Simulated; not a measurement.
# CsBr under changes of volume

One of the cells (40.468 Å³/atom); the others are scaled copies at fixed shape and fractional positions:

```
Cs Br
1.0
     4.32562    0.00000    0.00000
     0.00000    4.32562    0.00000
     0.00000    0.00000    4.32562
Cs Br
1 1
Cartesian
  0.0000 0.0000 0.0000
  2.1628 2.1628 2.1628
```

The cell comes from a database or a generator and needn't be the stable form of this composition.

```yaml
Program: an electronic-structure code
Functional: LDA
Potentials_or_basis: all-electron LAPW, scalar-relativistic
Cutoff: 100 eV (chosen from the basis error)
Basis_error_allowed: 0.001 eV/atom
k_mesh: 6 × 6 × 6
Occupations: fermi-dirac, width 0.05 eV
Spin: no spin polarisation
```

```tsv
volume (Å³/atom)	energy over the lowest point (meV/atom)	pressure (GPa)	gap on the mesh (eV)
38.040	0.00	-1.2	4.26
38.850	6.95	-1.5	4.18
39.659	15.24	-1.8	4.11
40.468	24.68	-2.0	4.03
41.278	35.11	-2.2	3.95
42.087	46.38	-2.3	3.88
42.896	?	?	?
```

**Question.** What does the run at 42.896 Å³/atom give?

**Answer.** Energy over the lowest point 58.38 meV/atom; pressure -2.4 GPa; gap on the mesh 3.81 eV.

Worked out: A Birch-Murnaghan fit of order 3 (a polynomial in V^(-2/3)) to the other rows has no minimum within the range. It gives 58.36 meV/atom at 42.896 Å³/atom, against the run's 58.38, and -dE/dV = -2.4 GPa, against -2.4. A straight line through the other rows of the gap, of slope -3.77 eV per unit of ln V, extrapolates to 3.81 eV, against the run's 3.81.

Energies are extrapolated to zero smearing.

Caveats: spin-orbit coupling is left out, which moves the levels of the heavy elements.

Cost: 7 timed runs behind this (LDA single point; inputs of 2 atoms) took 4.2 to 6.1 s of wall time each (median 4.6 s), on one thread of Intel Xeon at 2.7 GHz. Launch command: `dft run input.yaml --threads 1 --pin off --max-ram 3072MiB --backend cpu --events-out ev --progress --plain --runs-dir out`. The hosts were shared, and the program was a development build.
